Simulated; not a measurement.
# GaN: a listed cell, distorted in several ways

Aim: see how energy, forces, stress and gap of GaN answer to moves of single atoms, further strains and shifts, distortions that keep the symmetry. Nothing is relaxed unless a step says so.

Method: DFT r2SCAN, scalar-relativistic, plane waves, PAW.

2 further runs of the same task are left out: 1 that didn't finish, 1 set aside as unsound or not needed.

**1. The structure to begin with**

The structure is cubic, space group Fm-3m (No. 225). Conventional cell: a = 4.270 Å, b = 4.270 Å, c = 4.270 Å, α = 90.00°, β = 90.00°, γ = 90.00°. Around Ga (site symmetry m-3m) lie 6 N at 2.14 Å. N (site symmetry m-3m) has 6 Ga at 2.14 Å as nearest neighbours.

Structure file:

```
Ga N
1.0
     0.00000    2.13524    2.13523
     2.13523    0.00000    2.13523
     2.13524    2.13524    0.00000
Ga N
1 1
Cartesian
  0.0000 0.0000 0.0000
  2.1352 2.1352 2.1352
```

The structure comes from the Materials Project (structure only).

**2. A distortion of lower symmetry**

What differs from the listed cell: strain xx, yy, zz, yz, xz, xy = +10.8, +1.8, +1.8, -0.5, +0.6, -0.6 %; atoms moved by 0.03 Å root mean square, at most 0.03 Å.

input.yaml reads:

```yaml
crystal:
  lattice:
    - [0.0, 2.1634414544, 2.1634414544]
    - [2.3779044578, -0.0222918534, 2.1857333078]
    - [2.3543314634, 2.1621603134, 0.001281141]
  atoms:
    - { symbol: Ga, position: [0.0099348331, 0.0, 0.0] }
    - { symbol: "N", position: [0.4900651669, 0.5, 0.5] }
basis:
  ecutwfc: 500
kpoints:
  mp_grid: { grid: [12, 12, 12] }
hamiltonian:
  xc: r2scan
scf:
  occupations: { method: gaussian, width: 0.02 }
output:
  forces: true
  stress: true
  eigenvalues: true
```

Started as:

```
$ dft run input.yaml --threads 1 --pin off --max-ram 2560MiB --backend cpu --events-out ev --progress --plain --runs-dir out
```

What it wrote, shortened:

```text
Warning: RAYON_NUM_THREADS=1 ignored (pool sized by the plan → 1); use --threads N
[...]
Pseudopotentials: kind: paw
Pseudopotential: Ga, paw, valence charge 13, recommended cutoff 500 eV (meta_gga), Ga.paw
Pseudopotential: N, paw, valence charge 5, recommended cutoff 500 eV (meta_gga), N.paw
Functional definition: r2SCAN
[...]
Crystal: 2 atoms, lattice volume = 22.363 Å³
Basis set: ecut = 500 eV, 563 PW (Γ), exchange–correlation on 96×96×96 points (64 copies of the dense FFT grid, shifted against one another)
Bands: 13, of which v1, the nominal top of the filled ones, is band 9 counted from 1 (8 counted from 0)
Symmetry: 2 space group operations
Space group: C2 (ITA 5), of the structure as read, at distance tolerance 2.8e-5 Å
k-points: 476 of 1728 (time reversal used)
[...]
SCF iter   1: F=—  HF=-4175.019707 eV  |F-HF|=—  |Δ(HF+E_count)|=         —  Δρ=1.70e-2  dr2=3.14e-2  dr2_τ=5.69e-2  ethr=1.77e-3  ⟨swp⟩=4.7  Hψ=31479  notcnv=0
[...]
SCF iter   7: F=-4175.048153 eV  HF=-4175.048153 eV  |F-HF|=5.10e-9  |Δ(HF+E_count)|=   1.10e-7  Δρ=5.44e-6  dr2=7.03e-9  dr2_τ=7.30e-10  ethr=5.56e-10  ⟨swp⟩=3.0  Hψ=22799  notcnv=0
[...]
SCF converged after 7 iterations
Free energy (F): -4175.048153 eV
[...]
E sigma→0 (E₀):  -4175.048139 eV
Entropy (-TS):   -0.000027 eV (-0.013 meV/atom)
Fermi energy:    10.279854 eV
[...]
--- Forces (eV/Å), atoms counted from 1 ---
  atom   1  Ga    -0.00000000    -0.01841728    -0.01841728
  atom   2  N      0.00000000     0.01843297     0.01843297
[...]
--- Stress (GPa, compression-positive) ---
      -27.565385       1.725094      -1.725094
        1.725094     -26.280566       2.049270
       -1.725094       2.049270     -26.280566
  P = ⅓ Tr σ = -26.7088 GPa (-267.088 kbar)
--- Band table (eV; the first three rows and the last of 476) ---
  k-point 0: bands = ["-6.4247", "-4.4632", "-4.4539", "-4.4515", "-4.4179", "-4.3570", "9.4804", "9.6344", "10.2242", "11.1331", "22.7884", "24.0615", "24.8116"]
[...]
```

It took 30 s on 1 thread of an x86-64 CPU, shared host; peak memory 0.57 GiB.

**3. Variant: symmetry.detect false, lower_state_search light**

Changes to input.yaml since step 2:

```diff
@@ -8,2 +8,3 @@
     - { symbol: "N", position: [0.4900651669, 0.5, 0.5] }
+  symmetry: { detect: false }
 basis:
@@ -16,5 +17,6 @@
   occupations: { method: gaussian, width: 0.02 }
+  lower_state_search: light
 output:
   forces: true
+  eigenvalues: true
   stress: true
-  eigenvalues: true
```

Started as:

```
$ dft run input.yaml --threads 1 --pin off --max-ram 2560MiB --backend cpu --events-out ev --progress --plain --runs-dir out
```

What it wrote, shortened:

```text
Warning: RAYON_NUM_THREADS=1 ignored (pool sized by the plan → 1); use --threads N
[...]
Pseudopotentials: kind: paw
Pseudopotential: Ga, paw, valence charge 13, recommended cutoff 500 eV (meta_gga), Ga.paw
Pseudopotential: N, paw, valence charge 5, recommended cutoff 500 eV (meta_gga), N.paw
Functional definition: r2SCAN
[...]
Crystal: 2 atoms, lattice volume = 22.363 Å³
Basis set: ecut = 500 eV, 563 PW (Γ), exchange–correlation on 96×96×96 points (64 copies of the dense FFT grid, shifted against one another)
Bands: 13, of which v1, the nominal top of the filled ones, is band 9 counted from 1 (8 counted from 0)
Symmetry: 1 space group operations
k-points: 868 of 1728 (time reversal used)
[...]
SCF iter   1: F=—  HF=-4175.019705 eV  |F-HF|=—  |Δ(HF+E_count)|=         —  Δρ=1.70e-2  dr2=3.14e-2  dr2_τ=5.69e-2  ethr=1.77e-3  ⟨swp⟩=4.7  Hψ=57419  notcnv=0
[...]
SCF iter   7: F=-4175.048153 eV  HF=-4175.048153 eV  |F-HF|=5.13e-9  |Δ(HF+E_count)|=   1.10e-7  Δρ=5.45e-6  dr2=7.07e-9  dr2_τ=7.33e-10  ethr=5.56e-10  ⟨swp⟩=3.0  Hψ=41515  notcnv=0
[...]
SCF converged after 7 iterations
Free energy (F): -4175.048153 eV
[...]
E sigma→0 (E₀):  -4175.048139 eV
Entropy (-TS):   -0.000027 eV (-0.013 meV/atom)
Fermi energy:    10.279854 eV
[...]
--- Forces (eV/Å), atoms counted from 1 ---
  atom   1  Ga    -0.00000002    -0.01841736    -0.01841740
  atom   2  N      0.00000002     0.01843303     0.01843300
[...]
--- Stress (GPa, compression-positive) ---
      -27.565386       1.725094      -1.725094
        1.725094     -26.280565       2.049269
       -1.725094       2.049269     -26.280565
  P = ⅓ Tr σ = -26.7088 GPa (-267.088 kbar)
--- Band table (eV; the first three rows and the last of 868) ---
  k-point 0: bands = ["-6.4247", "-4.4632", "-4.4539", "-4.4515", "-4.4179", "-4.3570", "9.4804", "9.6344", "10.2242", "11.1331", "22.7884", "24.0615", "24.8116"]
[...]
```

Run time: 78 s. Hardware: 1 thread of an x86-64 CPU, shared host; peak memory 0.73 GiB.

```
    run     ending  energy change  pressure (GPa)  gap (eV)  force (eV/Å)  cycles  time
 step 2  converged              0           -26.7      0.00          0.03       7  30 s
variant  converged   0.0 meV/atom           -26.7      0.00          0.03       7  78 s
```

The changed input (use of symmetry and search for lower states) leaves the energy the same to the digits printed. Cost: 78 s against 30 s.

**4. A single atom displaced**

What differs from the listed cell: atom 1 (Ga) moved by 0.38 Å.

input.yaml reads:

```yaml
crystal:
  lattice:
    - [0.0, 2.135235, 2.135235]
    - [2.135235, 0.0, 2.135235]
    - [2.135235, 2.135235, 0.0]
  atoms:
    - { symbol: Ga, position: [0.0878123485, 0.0878123485, -0.0878123485] }
    - { symbol: "N", position: [0.5, 0.5, 0.5] }
basis:
  ecutwfc: 500
kpoints:
  mp_grid: { grid: [12, 12, 12] }
hamiltonian:
  xc: r2scan
scf:
  occupations: { method: gaussian, width: 0.02 }
output:
  forces: true
  stress: true
  eigenvalues: true
  populations: true
```

Started as:

```
$ dft run input.yaml --threads 1 --pin off --max-ram 2560MiB --backend cpu --events-out ev --progress --plain --runs-dir out
```

What it wrote, shortened:

```text
Warning: RAYON_NUM_THREADS=1 ignored (pool sized by the plan → 1); use --threads N
[...]
Pseudopotentials: kind: paw
Pseudopotential: Ga, paw, valence charge 13, recommended cutoff 500 eV (meta_gga), Ga.paw
Pseudopotential: N, paw, valence charge 5, recommended cutoff 500 eV (meta_gga), N.paw
Functional definition: r2SCAN
[...]
Crystal: 2 atoms, lattice volume = 19.470 Å³
Basis set: ecut = 500 eV, 531 PW (Γ), exchange–correlation on 96×96×96 points (64 copies of the dense FFT grid, shifted against one another)
Bands: 13, of which v1, the nominal top of the filled ones, is band 9 counted from 1 (8 counted from 0)
Symmetry: 8 space group operations
Space group: I4mm (ITA 107), of the structure as read, at distance tolerance 2.7e-5 Å
k-points: 163 of 1728 (time reversal used)
[...]
SCF iter   8: F=-4175.041876 eV  HF=-4175.041876 eV  |F-HF|=1.56e-9  |Δ(HF+E_count)|=   2.58e-8  Δρ=3.65e-6  dr2=2.43e-9  dr2_τ=2.53e-11  ethr=5.56e-10  ⟨swp⟩=4.1  Hψ=6669  notcnv=0
[...]
SCF converged after 8 iterations
Free energy (F): -4175.041876 eV
[...]
E sigma→0 (E₀):  -4175.041876 eV
Fermi energy:    12.861360 eV
[...]
--- Forces (eV/Å), atoms counted from 1 ---
  atom   1  Ga     0.00000000     0.00000000    -3.46606504
  atom   2  N      0.00000000     0.00000000     3.46608597
[...]
--- Stress (GPa, compression-positive) ---
      -11.756994       0.000000       0.000000
        0.000000     -11.756994       0.000000
        0.000000       0.000000      54.664057
  P = ⅓ Tr σ = 10.3834 GPa (103.834 kbar)
--- Band table (eV; the first three rows and the last of 163) ---
  k-point 0: bands = ["-5.6223", "-2.1811", "-2.1678", "-2.1678", "-2.1060", "-2.0276", "11.7117", "12.1263", "12.1263", "14.6959", "25.8815", "25.8815", "27.5725"]
[...]
--- Löwdin populations: 2 sites ---
  site symbol       q [e]
     0     Ga     12.1225
     1      N      5.8259
  spilling = 0.002866 (of n_electrons = 18.000000)
```

Wall time 14 s (1 thread of an x86-64 CPU, shared host); peak memory 0.44 GiB.

Per atom:

```
atom  Löwdin electrons
 Ga1             12.12
  N2              5.83
```

**5. A distortion that keeps the symmetry**

The change: strain xx, yy, zz, yz, xz, xy = -3.7, -3.7, -3.7, +0.0, +0.0, +0.0 %.

input.yaml reads:

```yaml
crystal:
  lattice:
    - [0.0, 2.0552490969, 2.0552490969]
    - [2.0552490969, 0.0, 2.0552490969]
    - [2.0552490969, 2.0552490969, 0.0]
  atoms:
    - { symbol: Ga, position: [0.0, 0.0, 0.0] }
    - { symbol: "N", position: [0.5, 0.5, 0.5] }
basis:
  ecutwfc: 500
kpoints:
  mp_grid: { grid: [12, 12, 12] }
hamiltonian:
  xc: r2scan
scf:
  occupations: { method: gaussian, width: 0.02 }
output:
  forces: true
  stress: true
  eigenvalues: true
  populations: true
```

Started as:

```
$ dft run input.yaml --threads 1 --pin off --max-ram 2560MiB --backend cpu --events-out ev --progress --plain --runs-dir out
```

What it wrote, shortened:

```text
Warning: RAYON_NUM_THREADS=1 ignored (pool sized by the plan → 1); use --threads N
[...]
Pseudopotentials: kind: paw
Pseudopotential: Ga, paw, valence charge 13, recommended cutoff 500 eV (meta_gga), Ga.paw
Pseudopotential: N, paw, valence charge 5, recommended cutoff 500 eV (meta_gga), N.paw
Functional definition: r2SCAN
[...]
Crystal: 2 atoms, lattice volume = 17.363 Å³
Basis set: ecut = 500 eV, 459 PW (Γ), exchange–correlation on 96×96×96 points (64 copies of the dense FFT grid, shifted against one another)
Bands: 13, of which v1, the nominal top of the filled ones, is band 9 counted from 1 (8 counted from 0)
Symmetry: 48 space group operations
Space group: Fm-3m (ITA 225), of the structure as read, at distance tolerance 2.6e-5 Å
k-points: 72 of 1728
[...]
SCF iter   1: F=—  HF=-4175.278584 eV  |F-HF|=—  |Δ(HF+E_count)|=         —  Δρ=1.61e-2  dr2=1.48e-2  dr2_τ=1.19e-1  ethr=1.77e-3  ⟨swp⟩=4.7  Hψ=4861  notcnv=0
[...]
SCF iter   8: F=-4175.348043 eV  HF=-4175.348043 eV  |F-HF|=2.81e-8  |Δ(HF+E_count)|=   1.18e-7  Δρ=1.60e-5  dr2=4.35e-8  dr2_τ=5.72e-10  ethr=5.56e-10  ⟨swp⟩=3.0  Hψ=3429  notcnv=0
[...]
SCF converged after 8 iterations
Free energy (F): -4175.348043 eV
[...]
E sigma→0 (E₀):  -4175.348043 eV
Fermi energy:    15.329815 eV
[...]
--- Forces (eV/Å), atoms counted from 1 ---
  atom   1  Ga    -0.00000000     0.00000000    -0.00000000
  atom   2  N      0.00000000    -0.00000000    -0.00000000
[...]
--- Stress (GPa, compression-positive) ---
       22.223072       0.000000       0.000000
        0.000000      22.223072       0.000000
        0.000000      -0.000000      22.223072
  P = ⅓ Tr σ = 22.2231 GPa (222.231 kbar)
--- Band table (eV; the first three rows and the last of 72) ---
  k-point 0: bands = ["-4.4656", "-0.0045", "-0.0045", "-0.0045", "0.0934", "0.0934", "13.8558", "13.8558", "13.8558", "18.2955", "30.3194", "30.3194", "30.3194"]
[...]
--- Löwdin populations: 2 sites ---
  site symbol       q [e]
     0     Ga     12.0982
     1      N      5.8512
  spilling = 0.002812 (of n_electrons = 18.000000)
```

Run time: 4.9 s. Hardware: 1 thread of an x86-64 CPU, shared host; peak memory 0.38 GiB.

Per atom:

```
atom  Löwdin electrons
 Ga1             12.10
  N2              5.85
```

**6. A distortion that keeps the symmetry**

What differs from the listed cell: strain xx, yy, zz, yz, xz, xy = +3.6, +3.6, +3.6, +0.0, +0.0, +0.0 %.

Changes to input.yaml since step 5:

```diff
@@ -2,5 +2,5 @@
   lattice:
-    - [0.0, 2.0552490969, 2.0552490969]
-    - [2.0552490969, 0.0, 2.0552490969]
-    - [2.0552490969, 2.0552490969, 0.0]
+    - [0.0, 2.2124450976, 2.2124450976]
+    - [2.2124450976, 0.0, 2.2124450976]
+    - [2.2124450976, 2.2124450976, 0.0]
   atoms:
@@ -20,2 +20 @@
   eigenvalues: true
-  populations: true
```

Started as:

```
$ dft run input.yaml --threads 1 --pin off --max-ram 2560MiB --backend cpu --events-out ev --progress --plain --runs-dir out
```

What it wrote, shortened:

```text
Warning: RAYON_NUM_THREADS=1 ignored (pool sized by the plan → 1); use --threads N
[...]
Pseudopotentials: kind: paw
Pseudopotential: Ga, paw, valence charge 13, recommended cutoff 500 eV (meta_gga), Ga.paw
Pseudopotential: N, paw, valence charge 5, recommended cutoff 500 eV (meta_gga), N.paw
Functional definition: r2SCAN
[...]
Crystal: 2 atoms, lattice volume = 21.659 Å³
Basis set: ecut = 500 eV, 537 PW (Γ), exchange–correlation on 96×96×96 points (64 copies of the dense FFT grid, shifted against one another)
Bands: 13, of which v1, the nominal top of the filled ones, is band 9 counted from 1 (8 counted from 0)
Symmetry: 48 space group operations
Space group: Fm-3m (ITA 225), of the structure as read, at distance tolerance 2.8e-5 Å
k-points: 72 of 1728
[...]
SCF iter   1: F=—  HF=-4175.141560 eV  |F-HF|=—  |Δ(HF+E_count)|=         —  Δρ=1.70e-2  dr2=2.86e-2  dr2_τ=6.00e-2  ethr=1.77e-3  ⟨swp⟩=4.7  Hψ=4645  notcnv=0
[...]
SCF iter   8: F=-4175.174650 eV  HF=-4175.174650 eV  |F-HF|=3.47e-8  |Δ(HF+E_count)|=   1.34e-7  Δρ=1.43e-5  dr2=4.86e-8  dr2_τ=5.52e-10  ethr=5.56e-10  ⟨swp⟩=3.0  Hψ=3201  notcnv=0
[...]
SCF converged after 8 iterations
Free energy (F): -4175.174650 eV
[...]
E sigma→0 (E₀):  -4175.174650 eV
Fermi energy:    10.798552 eV
[...]
--- Forces (eV/Å), atoms counted from 1 ---
  atom   1  Ga    -0.00000000    -0.00000000    -0.00000000
  atom   2  N      0.00000000    -0.00000000     0.00000000
[...]
--- Stress (GPa, compression-positive) ---
      -25.264377       0.000000       0.000000
       -0.000000     -25.264377      -0.000000
        0.000000      -0.000000     -25.264377
  P = ⅓ Tr σ = -25.2644 GPa (-252.644 kbar)
--- Band table (eV; the first three rows and the last of 72) ---
  k-point 0: bands = ["-6.1224", "-3.9388", "-3.9388", "-3.9388", "-3.8826", "-3.8826", "10.2822", "10.2822", "10.2822", "11.8958", "25.2477", "25.2477", "25.2477"]
[...]
```

It took 5 s on 1 thread of an x86-64 CPU, shared host; peak memory 0.39 GiB.

**7. A distortion of lower symmetry**

The change: strain xx, yy, zz, yz, xz, xy = -4.3, +4.7, -4.3, -2.2, -5.7, -2.2 %; atoms moved by 0.03 Å root mean square, at most 0.03 Å.

input.yaml reads:

```yaml
crystal:
  lattice:
    - [-0.1684059845, 2.1898756637, 1.9977045137]
    - [1.9214125671, -0.0921140379, 1.9214125671]
    - [1.9977045136, 2.1898756637, -0.1684059845]
  atoms:
    - { symbol: Ga, position: [-0.0067433515, 0.0039585123, -0.0067433515] }
    - { symbol: "N", position: [0.5067433515, 0.4960414877, 0.5067433515] }
basis:
  ecutwfc: 500
kpoints:
  mp_grid: { grid: [12, 12, 12] }
hamiltonian:
  xc: r2scan
scf:
  occupations: { method: gaussian, width: 0.02 }
output:
  forces: true
  stress: true
  eigenvalues: true
  write_density: true
  write_potential: true
  elf: true
  volumetric_format: npy
```

Started as:

```
$ dft run input.yaml --threads 1 --pin off --max-ram 2560MiB --backend cpu --events-out ev --progress --plain --runs-dir out
```

What it wrote, shortened:

```text
Warning: RAYON_NUM_THREADS=1 ignored (pool sized by the plan → 1); use --threads N
[...]
Pseudopotentials: kind: paw
Pseudopotential: Ga, paw, valence charge 13, recommended cutoff 500 eV (meta_gga), Ga.paw
Pseudopotential: N, paw, valence charge 5, recommended cutoff 500 eV (meta_gga), N.paw
Functional definition: r2SCAN
[...]
Crystal: 2 atoms, lattice volume = 18.593 Å³
Basis set: ecut = 500 eV, 481 PW (Γ), exchange–correlation on 96×80×96 points (64 copies of the dense FFT grid, shifted against one another)
Bands: 13, of which v1, the nominal top of the filled ones, is band 9 counted from 1 (8 counted from 0)
Symmetry: 2 space group operations
Space group: Cm (ITA 8), of the structure as read, at distance tolerance 2.6e-5 Å
k-points: 476 of 1728 (time reversal used)
[...]
SCF iter   1: F=—  HF=-4175.050269 eV  |F-HF|=—  |Δ(HF+E_count)|=         —  Δρ=1.72e-2  dr2=2.08e-2  dr2_τ=1.01e-1  ethr=1.77e-3  ⟨swp⟩=4.7  Hψ=32307  notcnv=0
[...]
SCF iter   8: F=-4175.109439 eV  HF=-4175.109439 eV  |F-HF|=8.76e-9  |Δ(HF+E_count)|=   5.85e-8  Δρ=8.29e-6  dr2=1.32e-8  dr2_τ=1.46e-10  ethr=5.56e-10  ⟨swp⟩=8.1  Hψ=33615  notcnv=0
[...]
SCF converged after 8 iterations
Free energy (F): -4175.109439 eV
[...]
E sigma→0 (E₀):  -4175.109439 eV
Fermi energy:    14.143284 eV
[...]
--- Forces (eV/Å), atoms counted from 1 ---
  atom   1  Ga     0.06371382    -0.16270722     0.06371382
  atom   2  N     -0.06371379     0.16269956    -0.06371379
[...]
--- Stress (GPa, compression-positive) ---
       12.872461       7.261601      32.359426
        7.261601      -6.748280       7.261601
       32.359426       7.261601      12.872461
  P = ⅓ Tr σ = 6.3322 GPa (63.322 kbar)
--- Band table (eV; the first three rows and the last of 476) ---
  k-point 0: bands = ["-5.0431", "-1.5187", "-1.3754", "-1.3235", "-1.2533", "-1.2011", "11.5749", "12.9235", "13.5659", "15.8284", "27.1165", "27.2234", "28.2200"]
[...]
```

It took 48 s on 1 thread of an x86-64 CPU, shared host; peak memory 0.52 GiB.

The maps below are laid out on this run's own conventional cell (a, b, c = 5.087, 3.063, 2.719 Å).

Density in a lattice plane of the grid's cell (edges 5.09 and 2.72 Å, at 0.000 of the third edge), which holds Ga and N.

Ten even steps from '0' (0.09 e/Å³) to '9' (52.59 e/Å³):
```
420000000000000000000014
000000000000000000000001
000000000000000000000000
000000000000000000000000
000000000000000000000000
000000000000000000000000
000000000000000000000000
010000000000000000000000
452000000000000000000001
962000000000000000000015
```
Columns run along the first of these edges and rows up along the second, over one cell in 24 and 10 even steps from the bottom left corner. Atoms in the plane (fractional): Ga at (0.01, 0.00), N at (0.49, 0.50).

ELF in the same plane.

Ten even steps from ' ' (0.01) to '@' (0.82):
```
    ............  ....::==++**##**++--......    
  ........      ..::++##@@@@@@@@%%**--::....    
::......      ..--**@@@@@@@@@@@@@@##==::........
........    ..==##@@@@##====##@@@@##--..........
............--**@@@@##::  --%%@@%%++::..........
..........::==%%@@@@**--==%%@@@@**--..    ......
::........::==%%@@@@@@%%@@@@%%**--..      ......
      ....::==##@@@@@@@@%%##==::        ........
        ..::--++######++==::..        ........  
--..  ......::------::......::::--::........    
```
Columns run along the first of these edges and rows up along the second, over one cell in 24 and 10 even steps from the bottom left corner. Atoms in the plane (fractional): Ga at (0.01, 0.00), N at (0.49, 0.50).

Both are smooth fields of the valence electrons: close to the nuclei they are not physical.

The highest ELF values outside the cores: 0.83 in the shell around N, 0.7 Å from N.

**8. All points side by side**

| step | case | energy (meV/atom) | pressure (GPa) | largest force (eV/Å) | gap on the mesh (eV) |
| --- | --- | --- | --- | --- | --- |
| 2 | a distortion of lower symmetry | +0.0 | -26.7 | 0.03 | 0.00 |
| 4 | a single atom displaced | +3.1 | 10.4 | 3.47 | 0.99 |
| 5 | a distortion that keeps the symmetry | -150.0 | 22.2 | 0.00 | 1.71 |
| 6 | a distortion that keeps the symmetry | -63.3 | -25.3 | 0.00 | 0.23 |
| 7 | a distortion of lower symmetry | -30.6 | 6.3 | 0.19 | 0.23 |

Energies are counted from step 2, with the smearing taken to zero. A gap of 0.00 means none on the mesh at this level.

Among the distorted cells of the listed formula and level the largest force, 3.47 eV/Å, comes in step 4, shared by 2 atoms. The pressure is 22.2 GPa in the smallest cell and -26.7 GPa in the largest; between them shape and moved atoms count too. Among the distorted cells of the listed formula and level the gap runs from none (metal) to 1.71 eV. Spin polarisation is off in the runs that give these values; a magnetic solution could lie lower.

The gaps are Kohn-Sham values of a semilocal functional, not quasiparticle or optical gaps. Such gaps usually fall short of the measured ones.
